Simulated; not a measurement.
# AlP: band edges up the ladder

Aim: the band edges of AlP at several levels of theory, all at one geometry, and what each level costs.

The COD entry's cell or inner coordinates are ideal or old and differ from later refinements, so a difference from it is no clean test against experiment.

Method: DFT PBEsol, scalar-relativistic, plane waves, PAW, unless a step's input says otherwise.

That is the level of the relaxation; later steps name their own.

1 further run of the same task is left out (set aside as unsound or not needed).

**What was measured.**

A printed reference work, data compilation reports, for a bulk crystal of AlP at 4.2 K: band gap 2.505 eV (indirect).

How close the calculation comes is told below.

## (1) The system as given

Symmetry: F-43m, No. 216, cubic system. Conventional cell: a = 5.470 Å, b = 5.470 Å, c = 5.470 Å, α = 90.00°, β = 90.00°, γ = 90.00°. Al (site symmetry -43m) is surrounded by 4 P at 2.37 Å. P (site symmetry -43m) is surrounded by 4 Al at 2.37 Å.

Coordinates:

```
Al P
1.0
     0.00000    2.73517    2.73517
     2.73517    0.00000    2.73517
     2.73517    2.73517    0.00000
Al P
1 1
Direct
  0.00000 0.00000 0.00000
  0.25000 0.25000 0.25000
```

This cell was relaxed beforehand with the same method: volume 20.46 Å³/atom, gap on the mesh 1.45 eV.

## (2) Band edges over the whole zone

Contents of input.yaml:

```yaml
crystal:
  lattice:
    - [0.0, 2.7351727408, 2.7351727408]
    - [2.7351727408, 0.0, 2.7351727408]
    - [2.7351727408, 2.7351727408, 0.0]
  atoms:
    - { symbol: Al, position: [0.0, 0.0, 0.0] }
    - { symbol: P, position: [0.25, 0.25, 0.25] }
basis:
  ecutwfc: 420
kpoints:
  mp_grid: { grid: [8, 8, 8] }
  band_path: { path: [VBM, CBM], npoints: 2 }
hamiltonian:
  xc: pbesol
scf:
  occupations: { method: gaussian, width: 0.02 }
output:
  forces: true
  stress: true
  eigenvalues: true
```

On the command line:

```sh
dft run input.yaml --threads 1 --pin off --max-ram 2560MiB --backend cpu --events-out ev --progress --plain --runs-dir out
```

The log of the run (excerpt; [...] marks lines left out):

```text
Warning: RAYON_NUM_THREADS=1 ignored (pool sized by the plan → 1); use --threads N
[...]
Pseudopotentials: kind: paw
Pseudopotential: Al, paw, valence charge 3, recommended cutoff 420 eV (normal), Al.paw
Pseudopotential: P, paw, valence charge 5, recommended cutoff 420 eV (normal), P.paw
Functional definition: PBEsol
[...]
Crystal: 2 atoms, lattice volume = 40.925 Å³
Basis set: ecut = 420 eV, 821 PW (Γ), exchange–correlation on 54×54×54 points (8 copies of the dense FFT grid, shifted against one another)
Bands: 8, of which v1, the nominal top of the filled ones, is band 4 counted from 1 (3 counted from 0)
Symmetry: 24 space group operations
Space group: F-43m (ITA 216), of the structure as read, at distance tolerance 3.4e-5 Å
k-points: 29 of 512 (time reversal used)
[...]
SCF iter   1: F=—  HF=-1265.737027 eV  |F-HF|=—  |Δ(HF+E_count)|=         —  Δρ=3.59e-3  dr2=9.41e-3  ethr=1.77e-3  ⟨swp⟩=6.3  Hψ=2227  notcnv=0
[...]
SCF iter   6: F=-1265.734473 eV  HF=-1265.734473 eV  |F-HF|=4.32e-11  |Δ(HF+E_count)|=   2.75e-9  Δρ=4.13e-7  dr2=9.38e-11  ethr=4.64e-11  ⟨swp⟩=3.5  Hψ=1278  notcnv=0
[...]
NSCF: frozen V_eff on 16 k-points
NSCF: frozen V_eff on 16 k-points
NSCF: frozen V_eff on 16 k-points
NSCF: frozen V_eff on 5 k-points
NSCF: frozen V_eff on 5 k-points
NSCF: frozen V_eff on 11 k-points
NSCF: frozen V_eff on 9 k-points
NSCF: frozen V_eff on 5 k-points
NSCF: frozen V_eff on 11 k-points
NSCF: frozen V_eff on 4 k-points
NSCF: frozen V_eff on 6 k-points
NSCF: frozen V_eff on 4 k-points
NSCF: frozen V_eff on 6 k-points
NSCF: frozen V_eff on 4 k-points
NSCF: frozen V_eff on 6 k-points
NSCF: frozen V_eff on 4 k-points
NSCF: frozen V_eff on 4 k-points
NSCF: frozen V_eff on 2 k-points
NSCF: frozen V_eff on 3 k-points
SCF converged after 6 iterations
Free energy (F): -1265.734473 eV
[...]
E sigma→0 (E₀):  -1265.734473 eV
Fermi energy:    5.663741 eV
[...]
--- Forces (eV/Å), atoms counted from 1 ---
  atom   1  Al     0.00000000     0.00000000     0.00000000
  atom   2  P     -0.00000000     0.00000000     0.00000000
[...]
--- Stress (GPa, compression-positive) ---
        0.008138       0.000000      -0.000000
        0.000000       0.008138       0.000000
       -0.000000       0.000000       0.008138
  P = ⅓ Tr σ = 0.0081 GPa (0.081 kbar)
--- Band table (eV; the first three rows and the last of 29) ---
  k-point 0: bands = ["-6.5519", "4.9376", "4.9376", "4.9376", "8.0871", "9.4339", "9.4339", "9.4339"]
[...]
```

Wall time 4.4 s (1 thread of Intel Xeon at 2.70GHz, shared host); peak memory 0.3 GiB.

## (3) Levels with PBEsol

Changes to input.yaml since step 2:

```diff
@@ -12,3 +12,12 @@
   mp_grid: { grid: [8, 8, 8] }
-  band_path: { path: [VBM, CBM], npoints: 2 }
+  band_path:
+    path:
+      - [0.0, 0.0, 0.0]
+      - [-0.5, -0.5, 0.0]
+      - [-0.375, -0.375, 0.25]
+      - [-0.375, 0.0, 0.375]
+      - [0.0, 0.0, 0.5]
+      - [-0.5, -0.25, 0.25]
+      - [0.0, 0.5, 0.5]
+    npoints: 1
 hamiltonian:
@@ -17,2 +26,3 @@
   occupations: { method: gaussian, width: 0.02 }
+  n_extra_bands: 4
 output:
@@ -21 +31,5 @@
   eigenvalues: true
+  write_density: true
+  write_potential: true
+  elf: true
+  volumetric_format: npy
```

On the command line:

```sh
dft run input.yaml --threads 1 --pin off --max-ram 2560MiB --backend cpu --events-out ev --progress --plain --runs-dir out
```

The log of the run:

```text
Warning: RAYON_NUM_THREADS=1 ignored (pool sized by the plan → 1); use --threads N
scf.n_extra_bands = 4 over 4 filled bands (N_el = 8.0): the run solves 8 bands
Engine: dft, x86_64-unknown-linux-gnu
[... 4 set-up lines as earlier in the session ...]
  exchange = pbesol_x
  correlation = pbesol_c
Crystal: 2 atoms, lattice volume = 40.925 Å³
Basis set: ecut = 420 eV, 821 PW (Γ), exchange–correlation on 54×54×54 points (8 copies of the dense FFT grid, shifted against one another)
Bands: 8, of which v1, the nominal top of the filled ones, is band 4 counted from 1 (3 counted from 0)
[... 2 set-up lines as earlier in the session ...]
k-points: 29 of 512 (time reversal used)
Non-local potential: Al, projectors of the file, l = 0: 2, l = 1: 2, l = 2: 1
Non-local potential: P, projectors of the file, l = 0: 2, l = 1: 2, l = 2: 2
PAW form: soft (Blöchl's): semilocal exchange-correlation on the pseudo side does not see the compensation charge
PAW frozen core: Al, regenerated for the run's functional, and the local potential with it (the file was generated under x = pbe(κ = 0.804, μ = 0.2195149727645171), c = pbe(β = 0.06672455060314922))
PAW frozen core: P, regenerated for the run's functional, and the local potential with it (the file was generated under x = pbe(κ = 0.804, μ = 0.2195149727645171), c = pbe(β = 0.06672455060314922))
PAW one-centre angular grid: Al, 110 points (default); XC on 64 Gauss nodes
PAW one-centre angular grid: P, 110 points (default); XC on 64 Gauss nodes
Initial density: superposition of atomic densities (neutral atoms: chi_scale 0, normalization atom), corrected by the library's trained network
Initial wavefunctions: pseudopotential atomic-orbital guess
Functional: x = pbesol(κ = 0.804, μ = 0.12345679012345678), c = pbesol(β = 0.046)
SCF iter   1: F=—  HF=-1265.737027 eV  |F-HF|=—  |Δ(HF+E_count)|=         —  Δρ=3.59e-3  dr2=9.41e-3  ethr=1.77e-3  ⟨swp⟩=6.3  Hψ=2227  notcnv=0
preconditioner: auto → none  [insulator: Δε(μ)=1.394 eV  Ē_g=9.865 eV  σ=0.020 eV  W_gap=1.00  n_scr=8 (ndim 8)  ℏωp=16.4 eV  f_vac=0.000  D(μ)=0.00/eV (n_scr^D=0)  ε∞_Penn≈3.8]
SCF iter   2: F=—  HF=-1265.734461 eV  |F-HF|=—  |Δ(HF+E_count)|=   2.57e-3  Δρ=1.04e-3  dr2=4.55e-4  ethr=1.18e-4  ⟨swp⟩=2.8  Hψ=669  notcnv=0
SCF iter   3: F=—  HF=-1265.734470 eV  |F-HF|=—  |Δ(HF+E_count)|=   8.96e-6  Δρ=3.94e-4  dr2=6.11e-5  ethr=5.69e-6  ⟨swp⟩=2.0  Hψ=290  notcnv=0
SCF iter   4: F=—  HF=-1265.734473 eV  |F-HF|=—  |Δ(HF+E_count)|=   2.54e-6  Δρ=5.65e-5  dr2=7.51e-7  ethr=7.64e-7  ⟨swp⟩=2.3  Hψ=343  notcnv=0
iter 5 did not close the SCF: its close was put off for the readings that it lacked (scf_convergence_deferred on its scf_iter line)
SCF iter   5: F=-1265.734473 eV  HF=-1265.734473 eV  |F-HF|=1.49e-9  |Δ(HF+E_count)|=   4.86e-7  Δρ=3.36e-6  dr2=3.71e-9  ethr=9.39e-9  ⟨swp⟩=2.7  Hψ=349  notcnv=0
SCF iter   6: F=-1265.734473 eV  HF=-1265.734473 eV  |F-HF|=4.34e-11  |Δ(HF+E_count)|=   2.75e-9  Δρ=4.13e-7  dr2=9.37e-11  ethr=4.64e-11  ⟨swp⟩=6.8  Hψ=1654  notcnv=0
SCF 1 converged in 6 iterations: F = -1265.734473 eV  dr2 = 9.37e-11
NSCF: frozen V_eff on 7 k-points
SCF converged after 6 iterations
Free energy (F): -1265.734473 eV
Harris-Foulkes:  -1265.734473 eV  (|F-HF|=4.34e-11)
Internal energy: -1265.734473 eV  (E = F + TS)
E sigma→0 (E₀):  -1265.734473 eV
Fermi energy:    5.663741 eV
--- Per-component energies (eV) ---
  E_band       = 3.909466
  E_kinetic    = 93.502223
  E_local      = -82.476961  (includes V_loc(G=0)·N_el)
  E_nonlocal   = 44.858274
  E_hartree    = 24.694091
  E_xc         = -100.476942
  E_vxc        = -89.932242  (∫ρ·V_xc dr)
  E_paw        = -1009.066995  (= ΣΔE_a)
  E_vpaw       = -11.429930  (= ΣTr[D̂ρ^β])
  E_aug_tail   = 0.000001  (compensation charges beyond the density's cutoff)
  E_ewald      = -236.833398
  E_core_change = 0.065235  (= ΣΔE_core)
  E_smearing   = -0.000000  (= −TS)
  E_closure    = -0.000000  (closes the sum)
  Σ components = -1265.734473   (vs F -1265.734473, Δ=0.00e0)
--- Forces (eV/Å), atoms counted from 1 ---
  atom   1  Al     0.00000000    -0.00000000     0.00000000
  atom   2  P     -0.00000000    -0.00000000    -0.00000000
  max |Σ_I F_I| component: 3.70e-17 eV/Å
--- Stress (GPa, compression-positive) ---
        0.008137       0.000000       0.000000
       -0.000000       0.008137       0.000000
       -0.000000       0.000000       0.008137
  P = ⅓ Tr σ = 0.0081 GPa (0.081 kbar)
--- Band table (eV; the first three rows and the last of 29) ---
  k-point 0: bands = ["-6.5519", "4.9376", "4.9376", "4.9376", "8.0871", "9.4339", "9.4339", "9.4339"]
  k-point 1: bands = ["-6.3796", "3.6984", "4.7889", "4.7889", "8.5303", "9.7164", "9.7164", "9.9323"]
  k-point 2: bands = ["-5.8944", "1.7435", "4.4945", "4.4945", "8.1582", "10.0157", "10.0157", "11.7371"]
  k-point 28: bands = ["-4.1571", "0.0159", "1.7394", "2.0973", "9.1507", "10.8079", "10.9638", "11.2079"]
```

It took 1.9 s on 1 thread of Intel Xeon at 2.70GHz, shared host; peak memory 0.31 GiB.

Levels at named points, in eV from the top of the last band filled by count:

| point | band 2 | band 3 | band 4 | band 5 | band 6 | band 7 |
| --- | --- | --- | --- | --- | --- | --- |
| Γ | 0.00 | 0.00 | 0.00 | 3.15 | 4.50 | 4.50 |
| X | -5.32 | -2.11 | -2.11 | 1.45 | 2.37 | 10.93 |
| U | -5.03 | -3.45 | -1.74 | 2.32 | 5.02 | 8.37 |
| K | -5.03 | -3.45 | -1.74 | 2.32 | 5.02 | 8.37 |
| L | -5.55 | -0.76 | -0.76 | 2.71 | 4.74 | 4.74 |
| W | -4.92 | -3.20 | -2.84 | 4.21 | 5.87 | 6.03 |
| bottom* | -5.32 | -2.11 | -2.11 | 1.45 | 2.37 | 10.93 |

* Points where the relaxation's level has its edges, typed into the path; another level's edges can lie beside them.

## (4) The run at r2SCAN

Changes to input.yaml since step 3:

```diff
@@ -9,3 +9,3 @@
 basis:
-  ecutwfc: 420
+  ecutwfc: 500
 kpoints:
@@ -23,3 +23,3 @@
 hamiltonian:
-  xc: pbesol
+  xc: r2scan
 scf:
@@ -31,5 +31 @@
   eigenvalues: true
-  write_density: true
-  write_potential: true
-  elf: true
-  volumetric_format: npy
```

On the command line:

```sh
dft run input.yaml --threads 1 --pin off --max-ram 2560MiB --backend cpu --events-out ev --progress --plain --runs-dir out
```

The log of the run:

```text
Warning: RAYON_NUM_THREADS=1 ignored (pool sized by the plan → 1); use --threads N
scf.n_extra_bands = 4 over 4 filled bands (N_el = 8.0): the run solves 8 bands
[... 2 set-up lines as earlier in the session ...]
Pseudopotential: Al, paw, valence charge 3, recommended cutoff 500 eV (meta_gga), Al.paw
Pseudopotential: P, paw, valence charge 5, recommended cutoff 500 eV (meta_gga), P.paw
Functional definition: r2SCAN
  parameter k0 = 0.174
  parameter k1 = 0.065
  parameter a1 = 4.9479
  exchange = r2scan_x(k0 = k0, k1 = k1, a1 = a1)
  correlation = r2scan_c
Crystal: 2 atoms, lattice volume = 40.925 Å³
Basis set: ecut = 500 eV, 1037 PW (Γ), exchange–correlation on 120×120×120 points (64 copies of the dense FFT grid, shifted against one another)
Bands: 8, of which v1, the nominal top of the filled ones, is band 4 counted from 1 (3 counted from 0)
[... 2 set-up lines as earlier in the session ...]
k-points: 29 of 512 (time reversal used)
[... 3 set-up lines as earlier in the session ...]
PAW frozen core: Al, regenerated for the run's functional (the file was generated under x = pbe(κ = 0.804, μ = 0.2195149727645171), c = pbe(β = 0.06672455060314922))
PAW frozen core: P, regenerated for the run's functional (the file was generated under x = pbe(κ = 0.804, μ = 0.2195149727645171), c = pbe(β = 0.06672455060314922))
PAW one-centre angular grid: Al, 302 points (default); XC on 160 Gauss nodes
PAW one-centre angular grid: P, 302 points (default); XC on 160 Gauss nodes
[... 2 set-up lines as earlier in the session ...]
Functional: x = r2scan, c = r2scan; τ floored in thin density (d = 2e-4 eV/Å³)
SCF iter   1: F=—  HF=-1301.035352 eV  |F-HF|=—  |Δ(HF+E_count)|=         —  Δρ=2.86e-3  dr2=2.99e-3  dr2_τ=1.30e-2  ethr=1.77e-3  ⟨swp⟩=6.5  Hψ=2264  notcnv=0
preconditioner: auto → none  [insulator: Δε(μ)=1.864 eV  Ē_g=10.613 eV  σ=0.020 eV  W_gap=1.00  n_scr=8 (ndim 8)  ℏωp=16.4 eV  f_vac=0.000  D(μ)=0.00/eV (n_scr^D=0)  ε∞_Penn≈3.4]
SCF iter   2: F=—  HF=-1301.065928 eV  |F-HF|=—  |Δ(HF+E_count)|=   3.06e-2  Δρ=1.92e-3  dr2=1.29e-3  dr2_τ=1.83e-5  ethr=3.74e-5  ⟨swp⟩=3.1  Hψ=818  notcnv=0
SCF iter   3: F=—  HF=-1301.066052 eV  |F-HF|=—  |Δ(HF+E_count)|=   1.24e-4  Δρ=8.14e-4  dr2=4.99e-4  dr2_τ=7.13e-6  ethr=1.61e-5  ⟨swp⟩=2.1  Hψ=462  notcnv=0
SCF iter   4: F=—  HF=-1301.065945 eV  |F-HF|=—  |Δ(HF+E_count)|=   1.08e-4  Δρ=1.70e-4  dr2=1.88e-5  dr2_τ=2.16e-7  ethr=6.24e-6  ⟨swp⟩=2.4  Hψ=350  notcnv=0
SCF iter   5: F=—  HF=-1301.065947 eV  |F-HF|=—  |Δ(HF+E_count)|=   2.86e-6  Δρ=3.89e-5  dr2=5.46e-7  dr2_τ=1.24e-8  ethr=2.35e-7  ⟨swp⟩=2.0  Hψ=350  notcnv=0
SCF iter   6: F=-1301.065948 eV  HF=-1301.065948 eV  |F-HF|=2.02e-9  |Δ(HF+E_count)|=   1.76e-7  Δρ=2.76e-6  dr2=2.26e-9  dr2_τ=8.67e-11  ethr=1.25e-9  ⟨swp⟩=7.1  Hψ=1456  notcnv=0
SCF 1 converged in 6 iterations: F = -1301.065948 eV  dr2 = 2.26e-9
NSCF: frozen V_eff on 7 k-points
SCF converged after 6 iterations
Free energy (F): -1301.065948 eV
Harris-Foulkes:  -1301.065948 eV  (|F-HF|=2.02e-9)
Internal energy: -1301.065948 eV  (E = F + TS)
E sigma→0 (E₀):  -1301.065948 eV
Fermi energy:    5.789948 eV
--- Per-component energies (eV) ---
  E_band       = 1.963362
  E_kinetic    = 94.073398
  E_local      = -81.999387  (includes V_loc(G=0)·N_el)
  E_nonlocal   = 43.353706
  E_hartree    = 25.285164
  E_xc         = -95.707813
  E_vxc        = -96.739272  (∫ρ·V_xc dr)
  E_paw        = -1049.086667  (= ΣΔE_a)
  E_vpaw       = -11.372901  (= ΣTr[D̂ρ^β])
  E_aug_tail   = -0.000000  (compensation charges beyond the density's cutoff)
  E_vtau       = 4.077740  (kinetic-family band-sum trace: ∫τ·v_τ [+ j·A + Jᵃ·Aᵃ] dr)
  E_ewald      = -236.833398
  E_core_change = -0.150950  (= ΣΔE_core)
  E_smearing   = -0.000000  (= −TS)
  E_closure    = -0.000000  (closes the sum)
  Σ components = -1301.065948   (vs F -1301.065948, Δ=0.00e0)
--- Forces (eV/Å), atoms counted from 1 ---
  atom   1  Al     0.00000000    -0.00000000     0.00000000
  atom   2  P     -0.00000000     0.00000000     0.00000000
  max |Σ_I F_I| component: 3.70e-17 eV/Å
--- Stress (GPa, compression-positive) ---
        0.416295      -0.000000      -0.000000
       -0.000000       0.416295       0.000000
        0.000000       0.000000       0.416295
  P = ⅓ Tr σ = 0.4163 GPa (4.163 kbar)
--- Band table (eV; the first three rows and the last of 29) ---
  k-point 0: bands = ["-7.1307", "4.8306", "4.8306", "4.8306", "8.7799", "9.7842", "9.7842", "9.7842"]
  k-point 1: bands = ["-6.9520", "3.6177", "4.6786", "4.6786", "9.0864", "10.0796", "10.0796", "10.4274"]
  k-point 2: bands = ["-6.4499", "1.6132", "4.3742", "4.3742", "8.6532", "10.3937", "10.3937", "12.3937"]
  k-point 28: bands = ["-4.6673", "-0.1713", "1.5717", "1.9641", "9.5321", "11.2884", "11.4177", "11.7666"]
```

Run time: 4.5 s. Hardware: 1 thread of Intel Xeon at 2.70GHz, shared host; peak memory 0.42 GiB.

Levels at named points, in eV from the top of the last band filled by count:

| point | band 2 | band 3 | band 4 | band 5 | band 6 | band 7 |
| --- | --- | --- | --- | --- | --- | --- |
| Γ | 0.00 | 0.00 | 0.00 | 3.95 | 4.95 | 4.95 |
| X | -5.42 | -2.17 | -2.17 | 1.92 | 2.84 | 11.94 |
| U | -5.12 | -3.50 | -1.79 | 2.80 | 5.55 | 9.05 |
| K | -5.12 | -3.50 | -1.79 | 2.80 | 5.55 | 9.05 |
| L | -5.65 | -0.79 | -0.79 | 3.30 | 5.21 | 5.21 |
| W | -5.00 | -3.26 | -2.87 | 4.70 | 6.46 | 6.59 |
| bottom* | -5.42 | -2.17 | -2.17 | 1.92 | 2.84 | 11.94 |

* Points where the relaxation's level has its edges, typed into the path; another level's edges can lie beside them.

## (5) All levels side by side

| level | k mesh | gap (eV) | least direct gap (eV) | top at | bottom at | CPU time (s) |
| --- | --- | --- | --- | --- | --- | --- |
| PBEsol | 8×8×8 | 1.45 | 3.15 | Γ | X | 1.9 |
| r2SCAN | 8×8×8 | 1.92 | 3.95 | Γ | X | 4.4 |

Gaps are by band count over the mesh and the named points; a gap of 0 means that the bands overlap or touch.

## (6) Results

| quantity | value |
| --- | --- |
| gap, PBEsol | 1.45 eV, indirect |
| gap, r2SCAN | 1.92 eV, indirect |

The gap runs from 1.45 eV (PBEsol) to 1.92 eV (r2SCAN). Measured gap of AlP: 2.505 eV (indirect; 4.2 K; a printed reference work, data compilation). This calculation gives 1.92 eV (-0.59 eV). That is r2SCAN, the nearest rung, at the geometry relaxed with PBEsol, without temperature or excitons.

These are semilocal Kohn-Sham gaps, which aren't the measured quantity. Such gaps usually fall short of the measured ones.
